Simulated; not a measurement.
## YBi3O6: Quadrupolar parameters

The cell is a Materials Project structure (computed, not necessarily an observed phase).

```
CELL_PARAMETERS angstrom
5.07919 2.93247 3.84879
-5.07919 2.93247 3.84879
0.00000 -5.86494 3.84879
ATOMIC_POSITIONS crystal
Y 0.00000 0.00000 0.00000
Y 0.50000 0.50000 0.50000
Bi 0.44721 0.74925 0.93150
Bi 0.93150 0.44721 0.74925
Bi 0.25076 0.06850 0.55279
Bi 0.74925 0.93150 0.44721
Bi 0.06850 0.55279 0.25076
Bi 0.55279 0.25076 0.06850
O 0.30901 0.07472 0.92637
O 0.07363 0.69099 0.92527
O 0.60013 0.47422 0.81228
O 0.92527 0.07363 0.69099
O 0.47422 0.81228 0.60013
O 0.18772 0.39987 0.52578
O 0.81228 0.60013 0.47422
O 0.52578 0.18772 0.39987
O 0.07472 0.92637 0.30901
O 0.39987 0.52578 0.18772
O 0.92637 0.30901 0.07472
O 0.69099 0.92527 0.07363
```

Atoms are numbered from 1 in the order listed; like atoms form one site, named after its first atom.

All values are calculated (DFT, PBE, plane waves and PAW, scalar-relativistic, 420 eV cutoff, Γ-centred 3×3×3 k-points, Fermi–Dirac smearing 0.02 eV), not measured.

V_zz is the principal component of the electric field gradient with the largest magnitude, η = (V_xx − V_yy)/V_zz and C_Q = eQV_zz/h.

209Bi: I = 9/2, Q = -516.0 mb; O-17: I = 5/2, Q = -25.58 mb. Quadrupole moments are those of Pyykkö's year-2017 table.

Q: Which values are expected at the nuclei?

A: 

```json
{"site": "Y1", "atoms (order as listed)": "1", "first shell": "6 O at 2.29 Å", "V_zz (10²¹ V/m²)": "5.16", "η": "0.00", "C_Q (MHz)": "–"}
{"site": "Y2", "atoms (order as listed)": "2", "first shell": "6 O at 2.29 Å", "V_zz (10²¹ V/m²)": "-9.06", "η": "0.00", "C_Q (MHz)": "–"}
{"site": "Bi", "atoms (order as listed)": "3, 4, 5, 6, 7, 8", "first shell": "6 O at 2.23–2.63 Å", "V_zz (10²¹ V/m²)": "-16.72", "η": "0.36", "C_Q (MHz)": "209"}
{"site": "O9", "atoms (order as listed)": "9, 10, 12, 17, 19, 20", "first shell": "3 Bi at 2.23–2.63 Å, 1 Y at 2.29 Å", "V_zz (10²¹ V/m²)": "3.96", "η": "0.50", "C_Q (MHz)": "-2.45"}
{"site": "O11", "atoms (order as listed)": "11, 13, 14, 15, 16, 18", "first shell": "1 Y at 2.29 Å, 3 Bi at 2.39–2.47 Å", "V_zz (10²¹ V/m²)": "3.97", "η": "0.98", "C_Q (MHz)": "-2.45"}
```

An axis of threefold or higher order runs through Y1 and Y2, so V_zz lies along it and η is zero. At Bi V_zz points along its shortest bond, to O (within 8°).

Y has no stable isotope with a ground-state quadrupole moment in the table, so no C_Q is given.

Spin–orbit coupling is left out, which by the program's warning shifts gradients at and beside heavy atoms such as Bi by some per cent, and by up to a factor of two. Where η is near 1 the sign of V_zz means little.

Hardware: 1 thread of Arm Neoverse V2 (aarch64; 8 cores open to the job, memory cap 2.5 GiB, no GPU), a shared host with a load of 0.9 a core. Wall time 27 s, CPU time 27 s, peak memory 0.73 GiB.
